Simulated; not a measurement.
Runs of the program on PIr2. The structure is cubic, space group Fm-3m (No. 225). Conventional cell: a = 5.535 Å, b = 5.535 Å, c = 5.535 Å, α = 90.00°, β = 90.00°, γ = 90.00°. Around Ir (site symmetry -43m) lie 4 P at 2.40 Å. P (site symmetry m-3m) is surrounded by 8 Ir at 2.40 Å.

| task | level | spin | cell | k mesh | smearing | points for each segment of the path | atoms under strain | gap on the mesh (eV) | pressure (GPa) | relaxed volume (Å³/atom) |
| --- | --- | --- | --- | --- | --- | --- | --- | --- | --- | --- |
| relaxation of cell and atoms | BLYP+D3(BJ) | off | relaxed | 8 × 8 × 8 | fermi-dirac 0.05 eV | - | - | - | 0.0 | (a) |
| band structure | PBE | off | as given | 8 × 8 × 8 | fermi-dirac 0.05 eV | 14 | - | none | 8.2 | - |
| relaxation of cell and atoms | revPBE+D4 | off | relaxed | 8 × 8 × 8 | fermi-dirac 0.05 eV | - | - | - | 0.0 | 13.94 |
| relaxation of cell and atoms | PBE | off | relaxed | 8 × 8 × 8 | fermi-dirac 0.05 eV | - | - | - | 0.0 | 14.53 |
| single point | PBE | off | as given | 8 × 8 × 8 | gaussian 0.03 eV | - | - | none | 8.2 | - |
| band structure | PBE | SOC, no magnetisation | as given | 6 × 6 × 6 | fermi-dirac 0.05 eV | 14 | - | none | 8.4 | - |
| elastic constants | LDA | off | as given | 6 × 6 × 6 | fermi-dirac 0.05 eV | - | relaxed | none | (b) | - |
| relaxation of cell and atoms | BLYP+D4 | off | relaxed | 8 × 8 × 8 | fermi-dirac 0.05 eV | - | - | - | 0.0 | 14.37 |

Alike in all rows: potentials or basis built-in PAW; cutoff (eV) 420.

**Question.** Estimate the missing entries.

**Answer.** (a) 14.33; (b) -4.6.

Caveats: the plane-wave basis is chosen anew once the cell has moved, so the energies of steps on either side of that aren't comparable (some runs); the PAW data sets come from PBE, with cores solved anew for the run's functional, which leaves a small shift of forces and pressure (some runs); spin-orbit coupling is left out, which moves the levels of the heavy elements (some runs); the cell is more than 3 GPa from zero pressure, which shifts response properties (some runs); elastic constants of metals need much finer meshes, so these are rough (some runs).

A k mesh can miss the band edges, and rows without SOC leave out spin-orbit coupling on Ir.

A gap of «none» marks a metal or a gap under the smearing width.

Timing: 8 timed runs behind this (inputs of 3 atoms) took 0.77 to 8.6 s of wall time each (median 2.9 s), on 2 threads of various AMD EPYC and Intel Xeon processors. Among them: PBE single point, 0.77 s; PBE band structure, 0.83 s; BLYP+D3(BJ) cell relaxation, 2.6 s; revPBE+D4 cell relaxation, 3.2 s; LDA elastic-constant run, 5.6 s; PBE band structure with spin-orbit coupling, 8.6 s. Launch command: `dft run input.yaml --threads 2 --pin off --max-ram 5632MiB --backend cpu --events-out ev --progress --plain --runs-dir out`. This isn't a like-for-like benchmark. The hosts were shared, and the program was a development build.
